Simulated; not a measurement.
## Point defect: N interstitial in ZnS

Method: DFT PBE, scalar-relativistic, plane waves, PAW. (420 eV cutoff, 2×2×2 k-mesh, Gaussian smearing of 0.01 eV, collinear spin in charge 0, -2 alone)

Host crystal, relaxed:

```yaml
crystal:
  lattice:
    - [0.00000, 2.72115, 2.72115]
    - [2.72115, 0.00000, 2.72115]
    - [2.72115, 2.72115, 0.00000]
  atoms:
    - { symbol: Zn, position: [0.00000, 0.00000, 0.00000] }
    - { symbol: S, position: [0.25000, 0.25000, 0.25000] }
```

Supercell of 32 atoms, rows in host cell vectors: 1 1 -3; 1 1 1; 1 -3 1. Atoms relax at the host's cell, keeping the symmetry that the supercell leaves at the site. The cell is small, so energies carry finite-size errors of tenths of an eV. The host's Kohn–Sham gap is 2.02 eV. Atoms are taken from and returned to the elements' standard states. Charged cells are corrected for image charges with the computed static dielectric tensor (mean 9.4) and aligned with the host's potential at far atoms (alignment terms reach 0.29 eV; the program doubts the alignment in some charges, where it is up to 0.29 eV). No band-filling term is added, and the Fermi level counts from the host's valence band top.

Defect: N interstitial at (0.500, 0.500, 0.500) of the host cell.

Task: What is the formation energy of the neutral defect?

Result: 6.33 eV.

Task: Does the neutral defect carry a moment, and how do its surroundings relax?

Result: It changes the cell's moment by 3.00 μB. The nearest neighbours before are 4 S at 2.36 Å, 6 Zn at 2.72 Å; after relaxation the atoms near the site are 4 S at 2.49 Å, 6 Zn at 2.70 Å; the largest move is 0.14 Å.

Task: Charges 0, -1, -2 were computed. Which is stable where in the gap?

Result: Among the charges computed the stable one is 0 at the valence band top and stays so across the gap. In charge -1, -2 the cell has partly filled bands: a level of the defect may be part filled, the carrier may sit in the host's bands, or levels may cross between the k points, so transitions that involve it are doubtful. Other sites of the defect weren't tried. Levels between neighbouring charges: (0/-1) 2.41 eV, (-1/-2) 1.64 eV.

Cost: 4 runs of about 16 core-minutes in all, on Arm Neoverse V2 (shared hosts).